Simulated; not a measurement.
CsI:

```
CELL_PARAMETERS angstrom
0.00000 3.90508 3.90508
3.90508 0.00000 3.90508
3.90508 3.90508 0.00000
ATOMIC_POSITIONS crystal
Cs 0.00000 0.00000 0.00000
I 0.50000 0.50000 0.50000
```

The cell comes from a database or a generator and needn't be the stable form of this composition.

* Program: an electronic-structure code
* Task: relaxation of cell and atoms
* Functional: RPBE
* Potentials or basis: all-electron LAPW, scalar-relativistic
* Basis error allowed: 0.001 eV/atom
* k mesh: 6 × 6 × 6
* Occupations: fermi-dirac, width 0.05 eV
* Spin: no spin polarisation

At the start: volume 59.55 Å³/atom.

Problem. Where does the relaxation end?

Solution. Over 5 steps the energy falls by 22.1 meV/atom and the volume is 67.44 Å³/atom (+13.2 %); space group Fm-3m (No. 225, to 0.05 Å).

Step by step:
```tsv
step	energy change (eV)	largest force (eV/Å)	volume (Å³)
1	0.0000	0.0000	119.10
2	-0.0230	0.0000	123.53
3	-0.0434	0.0000	132.48
4	-0.0442	0.0000	134.88
5	-0.0442	0.0000	134.88
```

Final structure:
```
CELL_PARAMETERS angstrom
0.00000 4.07039 4.07039
4.07039 0.00000 4.07039
4.07039 4.07039 0.00000
ATOMIC_POSITIONS crystal
Cs 0.00000 0.00000 0.00000
I 0.50000 0.50000 0.50000
```

The RPBE cell relaxation behind this (2 atoms in its input) needed 11 s of wall time on one thread of Arm Neoverse V2, with a peak memory of 0.25 GiB. Command: `dft run input.yaml --threads 1 --pin off --max-ram 3072MiB --backend cpu --events-out ev --progress --plain --runs-dir out`. The host was shared, so the time is rough. The program was a development build.
